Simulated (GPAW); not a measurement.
# ZnS (F-43m) in GPAW: further runs, part 2 of 2

GPAW 26.7.0. The steps go on from the part before.

### Step 5. Band structure, BEEF-vdW

The input, run.py:

```python
import spglib
from ase import Atoms
from ase.dft.bandgap import bandgap
from ase.io import read, write
from gpaw import GPAW, PW

atoms = read('ZnS.cif')
cell, positions, numbers = spglib.find_primitive(
    (atoms.cell[:], atoms.get_scaled_positions(), atoms.numbers), symprec=1e-4)
atoms = Atoms(numbers, cell=cell, scaled_positions=positions, pbc=True)

calc = GPAW(mode=PW(600),
            xc={'name': 'BEEF-vdW', 'backend': 'libvdwxc'},
            kpts={'size': (7, 7, 7), 'gamma': True},
            occupations={'name': 'fermi-dirac', 'width': 0.05},
            nbands=18,
            convergence={'density': 1e-05, 'energy': 1e-05},
            maxiter=150,
            txt='gpaw.txt')
atoms.calc = calc
energy = atoms.get_potential_energy()
forces = atoms.get_forces()
calc.write('gs.gpw')
write('result.traj', atoms)
print(f'Energy: {energy:.6f} eV')
print('Forces (eV/A):')
print(forces.round(4))
print('Fermi level:', round(calc.get_fermi_level(), 4), 'eV')
print(f'Gap: {bandgap(calc)[0]:.4f} eV, direct: {bandgap(calc, direct=True)[0]:.4f} eV')

path = atoms.cell.bandpath('GXWKGLUWLK,UX', npoints=60, eps=1e-4)
bs_calc = calc.fixed_density(kpts=path, symmetry='off', nbands=28,
                             convergence={'bands': 'CBM+6.0', 'eigenstates': 1e-6}, txt='bands.txt')
bs = bs_calc.band_structure()
bs.write('bs.json')
print(f'Gap on the path: {bandgap(bs_calc)[0]:.4f} eV')
```

The input, ZnS.cif:

```cif
data_ZnS
_cell_length_a 5.40400000
_cell_length_b 5.40400000
_cell_length_c 5.40400000
_cell_angle_alpha 90.00000000
_cell_angle_beta 90.00000000
_cell_angle_gamma 90.00000000
_space_group_name_H-M_alt 'F-43m'
_space_group_name_Hall 'F -4 2 3'
_space_group_IT_number 216
loop_
_space_group_symop_operation_xyz
'x,y,z'
'y,-x,-z'
'-x,-y,z'
'-y,x,-z'
'x,-y,-z'
'y,x,z'
'-x,y,-z'
'-y,-x,z'
'z,x,y'
'-z,y,-x'
'z,-x,-y'
'-z,-y,x'
'-z,x,-y'
'z,y,x'
'-z,-x,y'
'z,-y,-x'
'y,z,x'
'-x,-z,y'
'-y,z,-x'
'x,-z,-y'
'-y,-z,x'
'x,z,y'
'y,-z,-x'
'-x,z,-y'
'x,y+1/2,z+1/2'
'y,-x+1/2,-z+1/2'
'-x,-y+1/2,z+1/2'
'-y,x+1/2,-z+1/2'
'x,-y+1/2,-z+1/2'
'y,x+1/2,z+1/2'
'-x,y+1/2,-z+1/2'
'-y,-x+1/2,z+1/2'
'z,x+1/2,y+1/2'
'-z,y+1/2,-x+1/2'
'z,-x+1/2,-y+1/2'
'-z,-y+1/2,x+1/2'
'-z,x+1/2,-y+1/2'
'z,y+1/2,x+1/2'
'-z,-x+1/2,y+1/2'
'z,-y+1/2,-x+1/2'
'y,z+1/2,x+1/2'
'-x,-z+1/2,y+1/2'
'-y,z+1/2,-x+1/2'
'x,-z+1/2,-y+1/2'
'-y,-z+1/2,x+1/2'
'x,z+1/2,y+1/2'
'y,-z+1/2,-x+1/2'
'-x,z+1/2,-y+1/2'
'x+1/2,y,z+1/2'
'y+1/2,-x,-z+1/2'
'-x+1/2,-y,z+1/2'
'-y+1/2,x,-z+1/2'
'x+1/2,-y,-z+1/2'
'y+1/2,x,z+1/2'
'-x+1/2,y,-z+1/2'
'-y+1/2,-x,z+1/2'
'z+1/2,x,y+1/2'
'-z+1/2,y,-x+1/2'
'z+1/2,-x,-y+1/2'
'-z+1/2,-y,x+1/2'
'-z+1/2,x,-y+1/2'
'z+1/2,y,x+1/2'
'-z+1/2,-x,y+1/2'
'z+1/2,-y,-x+1/2'
'y+1/2,z,x+1/2'
'-x+1/2,-z,y+1/2'
'-y+1/2,z,-x+1/2'
'x+1/2,-z,-y+1/2'
'-y+1/2,-z,x+1/2'
'x+1/2,z,y+1/2'
'y+1/2,-z,-x+1/2'
'-x+1/2,z,-y+1/2'
'x+1/2,y+1/2,z'
'y+1/2,-x+1/2,-z'
'-x+1/2,-y+1/2,z'
'-y+1/2,x+1/2,-z'
'x+1/2,-y+1/2,-z'
'y+1/2,x+1/2,z'
'-x+1/2,y+1/2,-z'
'-y+1/2,-x+1/2,z'
'z+1/2,x+1/2,y'
'-z+1/2,y+1/2,-x'
'z+1/2,-x+1/2,-y'
'-z+1/2,-y+1/2,x'
'-z+1/2,x+1/2,-y'
'z+1/2,y+1/2,x'
'-z+1/2,-x+1/2,y'
'z+1/2,-y+1/2,-x'
'y+1/2,z+1/2,x'
'-x+1/2,-z+1/2,y'
'-y+1/2,z+1/2,-x'
'x+1/2,-z+1/2,-y'
'-y+1/2,-z+1/2,x'
'x+1/2,z+1/2,y'
'y+1/2,-z+1/2,-x'
'-x+1/2,z+1/2,-y'
loop_
_atom_site_label
_atom_site_type_symbol
_atom_site_symmetry_multiplicity
_atom_site_Wyckoff_symbol
_atom_site_fract_x
_atom_site_fract_y
_atom_site_fract_z
_atom_site_occupancy
Zn1 Zn 4 c 0.2500000000 0.2500000000 0.2500000000 1
S1 S 4 a 0.0000000000 0.0000000000 0.0000000000 1
```

Potentials or basis: GPAW PAW data sets (gpaw-data 1.2.1), pw.

Run with:

```console
> OMP_NUM_THREADS=1 python run.py
```

gpaw.txt:

```text
__  _  _
 | _ |_)|_||  |
 |__||  | ||/\| - 26.7.0

Input parameters:
  mode=PW(ecut=600.0),
  convergence={'density': 1e-05, 'energy': 1e-05},
  kpts=MonkhorstPack(size=(7, 7, 7), gamma=True),
  maxiter=150,
  nbands=18,
  occupations=Occupations(name='fermi-dirac', width=0.05),
  xc=XC(name='BEEF-vdW', backend='libvdwxc')

Diagonalizing LCAO Hamiltonian
Converting LCAO to pw mode

           Zn

       S

Atoms  # Å, Bohr magnetons
|   | symbol |        x |        y |        z |    initial magnetic moments |
|---|--------|----------|----------|----------|-----------------------------|
| 0 |     Zn | 1.351000 | 1.351000 | 1.351000 | ( 0.0000,  0.0000,  0.0000) |
| 1 |      S | 0.000000 | 0.000000 | 0.000000 | ( 0.0000,  0.0000,  0.0000) |

Unit cell  # Å
| periodic |        x |        y |        z |  lengths |    angles |
|----------|----------|----------|----------|----------|-----------|
|      yes | 0.000000 | 2.702000 | 2.702000 | 3.821205 | 60.000000 |
|      yes | 2.702000 | 0.000000 | 2.702000 | 3.821205 | 60.000000 |
|      yes | 2.702000 | 2.702000 | 0.000000 | 3.821205 | 60.000000 |

Number of symmetries: 24
Symmetry operations  # r_c * U_cc + t_c -> r_c
|    | kind |            matrix            |
|----|------|------------------------------|
|  0 |  E   |  1, 0, 0,  0, 1, 0,  0, 0, 1 |
|  1 |  σ   |  1, 0, 0,  0, 0, 1,  0, 1, 0 |
|  2 |  σ   |  1, 0,-1,  0, 1,-1,  0, 0,-1 |
|  3 |  C3  |  1, 0,-1,  0, 0,-1,  0, 1,-1 |
|  4 |  C3  |  1,-1, 0,  0,-1, 1,  0,-1, 0 |
|  5 |  σ   |  1,-1, 0,  0,-1, 0,  0,-1, 1 |
|  6 |  σ   |  0, 1, 0,  1, 0, 0,  0, 0, 1 |
|  7 |  C3  |  0, 1, 0,  0, 0, 1,  1, 0, 0 |
|  8 |  C2  |  0, 1,-1,  1, 0,-1,  0, 0,-1 |
[... 126 lines left out ...]
  Trust region scale: 1.0
  Backstep threshold: 4.0
  History deletion threshold: 6.0
  Fourier metric: weight=20.0, sigma=0.015

occupation numbers:
  Fermi-Dirac:
    width: 0.0500  # eV

poisson solver:
  ecut: 4800.0  # eV

xc functional:
  name: vdW-BEEF with libvdwxc
  Mode: serial
  Semilocal: BEEVDW with 2 nearest neighbor stencil
  Corresponding non-local functional: vdW-DF2
  Local blocksize: 48 x 48 x 48
  PAW datasets: PBE

convergence criteria:
[... 6 lines left out ...]
|iter     | |      energy | eigst |  dens |
|---------|-|-------------|-------|-------|
|iter:   1| | -114.477416 | -0.09 |       |
|iter:   2| | -114.393728 | -1.16 | -1.12 |
|iter:   3| | -114.055314 | -1.81 | -1.16 |
|iter:   4| | -114.055359 | -2.55 | -1.88 |
|iter:   5| | -114.056016 | -3.32 | -2.26 |
|iter:   6| | -114.055873 | -3.68 | -2.71 |
|iter:   7| | -114.055895c| -4.68 | -3.59 |
|iter:   8| | -114.055903c| -5.74 | -3.87 |
|iter:   9| | -114.055903c| -7.78c| -5.03c|

Converged in 9 steps
Energy contributions relative to reference atoms: (reference = -59718.946550)

Energy contributions:
  Kinetic:          35.111337
  Coulomb:         -30.870196
  Zero:             -0.041776
  External:          0.000000
  Xc:             -118.255269
  Entropy:          -0.000000
  Spinorbit:         0.000000
  ----------------------------
  Free energy:    -114.055903
  Extrapolated:   -114.055903

dipole moment: (-19.991183, -19.991183, -19.991183)  # |e|*Ang

Fermi level: 4.459
Eigenvalues  # (at kpt = [0.000, 0.000, 0.000])
| band index |      eig [eV] | occ [0-2] |
|------------|---------------|-----------|
|          0 |        -9.550 |     2.000 |
|          1 |        -3.004 |     2.000 |
|          2 |        -3.004 |     2.000 |
|          3 |        -3.004 |     2.000 |
|          4 |        -2.551 |     2.000 |
|          5 |        -2.551 |     2.000 |
[... 10 lines left out ...]
|         16 |        18.249 |     0.000 |
|         17 |        18.249 |     0.000 |

Gap: 2.318 eV
Transition (v -> c):
  (s=0, k=0, n=8, [0.00, 0.00, 0.00]) -> (s=0, k=0, n=9, [0.00, 0.00, 0.00])
No difference between direct/indirect transitions

Forces  # eV/Ang
|       x |        y |        z |
|---------|----------|----------|
| 0.00000 | -0.00000 | -0.00000 |  # Zn   0
| 0.00000 | -0.00000 |  0.00000 |  # S    1

# Writing to gs.gpw (mode='')
```

bands.txt:

```text
Diagonalizing LCAO Hamiltonian
Converting LCAO to pw mode
convergence criteria:
- Maximum integral of absolute [eigenst]ate change: 1e-06 eV^2 / valence electron
maximum number of iterations: 150

SCF iterations
|iter     | |      energy | eigst |  dens |
|---------|-|-------------|-------|-------|
[... 67 lines left out ...]
         [0.41071429, 0.41071429, 0.67857143],
         [0.39285714, 0.39285714, 0.71428571],
         [0.375     , 0.375     , 0.75      ],
         [0.625     , 0.25      , 0.625     ],
         [0.59375   , 0.1875    , 0.59375   ],
         [0.5625    , 0.125     , 0.5625    ],
         [0.53125   , 0.0625    , 0.53125   ],
         [0.5       , 0.        , 0.5       ]])),
  maxiter=150,
  nbands=28,
  occupations=Occupations(name='fermi-dirac', width=0.05),
  symmetry=Symmetry(point_group=False, time_reversal=False),
  xc=XC(name='BEEF-vdW', backend='libvdwxc')
```

Results:

```yaml
Free_energy: -114.0559 eV
Band_gap_on_the_k_mesh: 2.32 eV, direct
Band_gap_along_the_path: 2.32 eV, direct
```

Levels at the corners of the path, in eV from the valence-band top:
| point | band 7 | band 8 | band 9 | band 10 | band 11 | band 12 |
| --- | --- | --- | --- | --- | --- | --- |
| Γ | 0.00 | 0.00 | 0.00 | 2.32 | 6.61 | 6.61 |
| X | -4.48 | -2.13 | -2.13 | 3.60 | 4.27 | 11.12 |
| W | -4.44 | -2.64 | -2.62 | 5.83 | 6.17 | 8.08 |
| K | -4.48 | -3.01 | -1.73 | 4.33 | 6.10 | 9.53 |
| Γ | 0.00 | 0.00 | 0.00 | 2.32 | 6.61 | 6.61 |
| L | -5.12 | -0.83 | -0.83 | 3.53 | 7.10 | 7.10 |
| U | -4.48 | -3.01 | -1.73 | 4.33 | 6.10 | 9.53 |
| W | -4.44 | -2.64 | -2.62 | 5.83 | 6.17 | 8.08 |
| L | -5.12 | -0.83 | -0.83 | 3.53 | 7.10 | 7.10 |
| K | -4.48 | -3.01 | -1.73 | 4.33 | 6.10 | 9.53 |
| U | -4.48 | -3.01 | -1.73 | 4.33 | 6.10 | 9.53 |
| X | -4.48 | -2.13 | -2.13 | 3.60 | 4.27 | 11.12 |

Caveat: the PAW data sets were made with another functional, which shifts forces and pressure a little.

### Step 6. Overview

```csv
task,level,band path,band points,gap on the mesh (eV),pressure (GPa)
band structure,mBEEF,"GXWKGLUWLK,UX",60,2.94,0.8
equation of state,SCAN+D4,-,-,-,-
band structure,rSCAN,"GXWKGLUWLK,UX",100,2.65,-1.2
band structure,BEEF-vdW,"GXWKGLUWLK,UX",60,2.32,-
```

Alike in all rows: potentials or basis GPAW PAW data sets (gpaw-data 1.2.1), pw; no spin polarisation; cell as given; k mesh 7 × 7 × 7; cutoff (eV) 600; smearing fermi-dirac 0.05 eV.

On the cell as given the gap runs from 2.32 eV (BEEF-vdW) to 2.94 eV (mBEEF).

Caveats: the PAW data sets were made with another functional, which shifts forces and pressure a little.

Total energies depend on the potentials used, so only differences within one code and one set of settings carry meaning.

### Step 7. Comparison with measurements

Step 2. Measured gap of ZnS: 3.85 eV (direct; 19 K; quoted in “Electronic, vibrational, and thermodynamic properties of ZnS (zincblende and rocksalt structure)”, 2009, arxiv:0911.5022). This calculation gives 2.94 eV (-0.91 eV). The value is that of mBEEF, without temperature or zero-point motion.

Step 4. A measured gap of ZnS is 3.85 eV (direct; 19 K; quoted in “Electronic, vibrational, and thermodynamic properties of ZnS (zincblende and rocksalt structure)”, 2009, arxiv:0911.5022); the calculated 2.65 eV misses it by -1.20 eV. The value is that of rSCAN, without temperature or zero-point motion.

Step 5. Measured gap of ZnS: 3.85 eV (direct; 19 K; quoted in “Electronic, vibrational, and thermodynamic properties of ZnS (zincblende and rocksalt structure)”, 2009, arxiv:0911.5022). This calculation gives 2.32 eV (-1.53 eV). The value is that of BEEF-vdW, without temperature or zero-point motion.
